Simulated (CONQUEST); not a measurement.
Runs of CONQUEST 1.3 on AlAs. The structure is cubic, space group F-43m (No. 216). Conventional cell: a = 5.661 Å, b = 5.661 Å, c = 5.661 Å, α = 90.00°, β = 90.00°, γ = 90.00°. Around As (site symmetry -43m) lie 4 Al at 2.45 Å. Around Al (site symmetry -43m) lie 4 As at 2.45 Å. 

```csv
task,level,potentials or basis,spin,k mesh,smearing,gap on the mesh (eV),pressure (GPa),moment (μB)
single point,RPBE,"PseudoDojo NC PBEsol, DZP, grid cutoff 120 Ha","collinear, ferrimagnetic start",6 × 6 × 4,fermi-dirac 0.027 eV,(a),4.2,0.00
single point,PBEsol,"PseudoDojo NC LDA, SZ, grid cutoff 100 Ha","collinear, antiferromagnetic start",6 × 6 × 4,fermi-dirac 0.1 eV,2.14,(b),0.00
single point,PBEsol,"PseudoDojo NC PBE, DZP, grid cutoff 80 Ha","collinear, ferrimagnetic start",6 × 6 × 4,fermi-dirac 0.1 eV,1.29,1.4,0.00
band structure,PBEsol,"PseudoDojo NC LDA, SZ, grid cutoff 100 Ha","collinear, antiferromagnetic start",6 × 6 × 4,fermi-dirac 0.1 eV,-,-,0.00
band structure,PBEint,"PseudoDojo NC PBEsol, SZP, grid cutoff 80 Ha","collinear, ferrimagnetic start",6 × 6 × 4,fermi-dirac 0.027 eV,-,-,0.00
single point,PBEint,"PseudoDojo NC PBEsol, SZP, grid cutoff 80 Ha","collinear, ferrimagnetic start",6 × 6 × 4,fermi-dirac 0.027 eV,1.42,4.9,0.00
band structure,RPBE,"PseudoDojo NC PBEsol, DZP, grid cutoff 120 Ha","collinear, ferrimagnetic start",6 × 6 × 4,fermi-dirac 0.027 eV,-,-,0.00
```

Alike in all rows: cell as given.

Fill in the values left out.

(a) 1.44; (b) 5.4.

Caveats: the potentials were made for another functional, which shifts forces and pressure; the basis of atomic orbitals isn't converged, which shifts pressures, moduli and gaps; the atomic basis is small (some runs); the box holds several primitive cells, so bands are folded and the points are those of the box's own zone (some runs).

A k mesh can miss the band edges, and the runs leave out spin-orbit coupling on As.

Runs at the PBE level aren't shown here.

Wall time of the runs: PBEsol band structure, 5.8 s; PBEint band structure, 9.5 s; RPBE band structure, 14 s; PBEint single point, 50 s; PBEsol single point (2 runs), 23 to 81 s each; RPBE single point, 90 s. They ran on one thread of Intel Xeon 6975P-C (Granite Rapids) or Intel Xeon Platinum 8488C (Sapphire Rapids). Launch command of the longest: `Conquest`. This isn't a like-for-like benchmark. The hosts were shared with other jobs, which can slow a run.
